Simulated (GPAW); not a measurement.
Sn:

```xyz
4
Lattice="5.8803 0.0000 0.0000 0.0000 5.8803 0.0000 0.0000 0.0000 3.1986" Properties=species:S:1:pos:R:3 pbc="T T T"
Sn    0.0000    0.0000    0.0000
Sn    0.0000    2.9401    0.7997
Sn    2.9401    2.9401    1.5993
Sn    2.9401    0.0000    2.3990
```

* Program: GPAW 26.7.0
* Task: relaxation of cell and atoms
* Functional: RPBE
* Dispersion: D3(BJ)
* Potentials or basis: the program's PAW data sets (release 1.2.1) made for this functional
* Cutoff: 600 eV
* Basis: pw
* k mesh: 3 × 3 × 6
* Occupations: fermi-dirac, width 0.05 eV
* Spin: no spin polarisation

At the start: pressure -14.8 GPa; volume 27.65 Å³/atom.

Question: How do energy, volume and symmetry change on relaxing?

Answer: Over 9 steps the energy falls by 361.9 meV/atom and the volume is 21.58 Å³/atom (-22.0 %); space group I4_1/amd (No. 141, to 0.05 Å).

Step by step:
| step | energy change (eV) | largest force (eV/Å) | pressure (GPa) | volume (Å³) |
| --- | --- | --- | --- | --- |
| 1 | 0.0000 | 0.0000 | -14.84 | 110.60 |
| 2 | -0.2714 | 0.0000 | -14.11 | 107.61 |
| 3 | -1.2461 | 0.0000 | -7.33 | 93.79 |
| 4 | -1.4070 | 0.0000 | 4.02 | 83.51 |
| 5 | -1.4410 | 0.0000 | -0.31 | 86.61 |
| 6 | -1.4435 | 0.0000 | 0.01 | 86.34 |
| 7 | -1.4470 | 0.0000 | 0.33 | 86.07 |
| 8 | -1.4474 | 0.0000 | 0.14 | 86.22 |
| 9 | -1.4475 | 0.0000 | 0.01 | 86.32 |

Final structure:
```xyz
4
Lattice="5.4571 0.0000 0.0000 0.0000 5.4571 0.0000 0.0000 0.0000 2.8986" Properties=species:S:1:pos:R:3 pbc="T T T"
Sn    0.0000    0.0000    0.0000
Sn    0.0000    2.7286    0.7247
Sn    2.7286    2.7286    1.4493
Sn    2.7286    0.0000    2.1740
```

Caveat: the real-space grid changes only in steps as the cell moves; the volume moved by over 15 % at a fixed basis, so the end points are rough; pairwise dispersion overbinds metals, which lowers pressure and volume.

Timing: the RPBE+D3(BJ) cell relaxation behind this (4 atoms in its input) needed 2.7 min (wall time) on one thread of Arm Neoverse V2. The host was shared with other jobs, which can slow a run.
